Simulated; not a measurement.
Write the native input for the program that does the following.

```yaml
Task: relaxation of cell and atoms
Functional: PBEsol
Potentials_or_basis: built-in PAW
Cutoff: "420 eV (not typed: the program's choice for these potentials)"
k_mesh: 7 × 7 × 7
Occupations: fermi-dirac, width 0.05 eV
Spin: no spin polarisation
Target_pressure: 2 GPa
Target_pressure_GPa: 2
```

The system is TiPd3.

```
Pd Ti
1.0
     3.82000    0.00000    0.00000
     0.00000    3.82000    0.00000
     0.00000    0.00000    3.82000
Pd Ti
3 1
Direct
  0.50000 0.50000 0.00000
  0.50000 0.00000 0.50000
  0.00000 0.50000 0.50000
  0.00000 0.00000 0.00000
```

The input as run:

input.yaml

```yaml
crystal:
  lattice:
    - [3.82, 0.0, 0.0]
    - [0.0, 3.82, 0.0]
    - [0.0, 0.0, 3.82]
  atoms:
    - { symbol: Pd, position: [0.5, 0.5, 0.0] }
    - { symbol: Pd, position: [0.5, 0.0, 0.5] }
    - { symbol: Pd, position: [0.0, 0.5, 0.5] }
    - { symbol: Ti, position: [0.0, 0.0, 0.0] }
hamiltonian:
  xc: pbesol
  pseudopotentials: { kind: paw }
kpoints:
  mp_grid: { grid: [7, 7, 7] }
scf:
  occupations: { method: fermi_dirac, width: 0.05 }
output:
  forces: true
  stress: true
  eigenvalues: true
  write_density: true
  write_potential: true
  elf: true
  volumetric_format: npy
relax:
  f_tol: 0.01
  max_steps: 40
  cell: { stress_tol: 0.05, p_target: 2.0 }
```

Potentials or basis: built-in PAW.

Launch:

```console
$ dft run input.yaml --threads 2 --pin off --max-ram 5632MiB --backend cpu --events-out ev --progress --plain --runs-dir out
```

Results of the run:

```
Relaxed volume                                         : 14.33 Å³/atom
Relaxed cell                                           : a = 3.855 Å, b = 3.855 Å, c = 3.855 Å, α = 90.00°, β = 90.00°, γ = 90.00°
Space group after relaxing (to 0.05 Å)                 : Pm-3m (No. 221)
Energy change on relaxing (the enthalpy is what falls) : -12.5 meV/atom
Ionic steps                                            : 5
Pressure after relaxing                                : 2.0 GPa
Band gap on the k mesh                                 : none (metal or under the smearing width)
```

Caveat: the plane-wave basis is chosen anew once the cell has moved, so the energies of steps on either side of that aren't comparable; the PAW data sets come from PBE, with cores solved anew for the run's functional, which leaves a small shift of forces and pressure.

It took 7.6 s on 2 threads of Arm Neoverse V1, with other jobs on the host, peak memory 0.36 GiB.
